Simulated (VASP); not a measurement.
Runs of VASP 6.6.1 on Cu2O (Cuprite). The structure is cubic, space group Pn-3m (No. 224). Conventional cell: a = 4.260 Å, b = 4.260 Å, c = 4.260 Å, α = 90.00°, β = 90.00°, γ = 90.00°. Around Cu (site symmetry -3m) lie 2 O at 1.84 Å. O (site symmetry -43m) is surrounded by 4 Cu at 1.84 Å. 

```tsv
level	gap on the mesh (eV)	pressure (GPa)	relaxed volume (Å³/atom)
optB88-vdW	0.58	0.0	(a)
vdW-DF	0.49	0.0	14.06
vdW-DF-cx	0.58	0.0	12.79
BEEF-vdW	0.49	0.0	(c)
optPBE-vdW	0.53	0.0	13.50
rev-vdW-DF2	(b)	0.0	13.04
vdW-DF2	(d)	0.0	14.36
optB86b-vdW	0.57	0.0	12.99
```

Alike in all rows: task relaxation of cell and atoms; potentials or basis VASP PAW PBE potentials, release 64 (Cu, O); no spin polarisation; cell relaxed; k mesh 6 × 6 × 6; cutoff (eV) 600; smearing fermi-dirac 0.05 eV.

Fill in the values left out.

(a) 13.21; (b) 0.56; (c) 13.76; (d) 0.50.

Caveats: the PAW data sets were made with another functional, which shifts forces and pressure a little; the volume moved by +11 % from the deposited cell, more than functionals usually miss (some runs).

A k mesh can miss the band edges.

Time and hardware: 8 timed runs behind this (inputs of 6 atoms) took 5.1 to 9.7 min of wall time each (median 6.4 min), on one MPI rank of Intel Xeon Platinum 8375C (Ice Lake). Among them: rev-vdW-DF2 cell relaxation, 5.1 min; vdW-DF cell relaxation, 9.7 min. Each time covers all that its run computed. The hosts were shared, so the times are rough.
